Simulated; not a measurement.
Crystal: AlAs.

```
As Al
1.0
     0.00000    2.64846    2.64846
     2.64846    0.00000    2.64846
     2.64846    2.64846    0.00000
As Al
1 1
Direct
  0.00000 0.00000 0.00000
  0.50000 0.50000 0.50000
```

Measurements of this composition are mostly on another form, of space group No. 216.

```yaml
Program: an electronic-structure code
Task: relaxation of cell and atoms
Functional: LDA
Potentials_or_basis: built-in PAW
Cutoff: "420 eV (not typed: the program's choice for these potentials)"
k_mesh: 9 × 9 × 9
Occupations: fermi-dirac, width 0.05 eV
Spin: no spin polarisation
```

At the start: volume 18.58 Å³/atom.

Problem. How do energy, volume and symmetry change on relaxing?

Solution. It ends after 5 steps and the volume is 17.65 Å³/atom (-5.0 %); space group Fm-3m (No. 225, to 0.05 Å).

Step by step:
```csv
step,energy change (eV),largest force (eV/Å),volume (Å³)
1,0.0000,0.0000,37.15
2,-0.0259,0.0000,35.06
3,-0.0263,0.0000,35.31
4,-0.0263,0.0000,35.29
5,-0.0260,0.0000,35.29
```

Final structure:
```cif
data_structure
_symmetry_space_group_name_H-M 'P 1'
_symmetry_Int_Tables_number 1
_cell_length_a 3.6818
_cell_length_b 3.6818
_cell_length_c 3.6818
_cell_angle_alpha 60.000
_cell_angle_beta 60.000
_cell_angle_gamma 60.000
_cell_volume 35.29
loop_
_atom_site_label
_atom_site_type_symbol
_atom_site_fract_x
_atom_site_fract_y
_atom_site_fract_z
_atom_site_occupancy
As1 As 0.00000 0.00000 0.00000 1
Al1 Al 0.50000 0.50000 0.50000 1
```

Caveat: the plane-wave basis is chosen anew once the cell has moved, so the energies of steps on either side of that aren't comparable; the PAW data sets come from PBE, with cores solved anew for the run's functional, which leaves a small shift of forces and pressure.

The LDA cell relaxation behind this (2 atoms in its input) took 3.7 s (wall time) on 2 threads of Arm Neoverse V1, with a peak memory of 0.3 GiB. Launch command: `dft run input.yaml --threads 2 --pin off --max-ram 5632MiB --backend cpu --events-out ev --progress --plain --runs-dir out`. The host was shared with other jobs. The program was a development build.
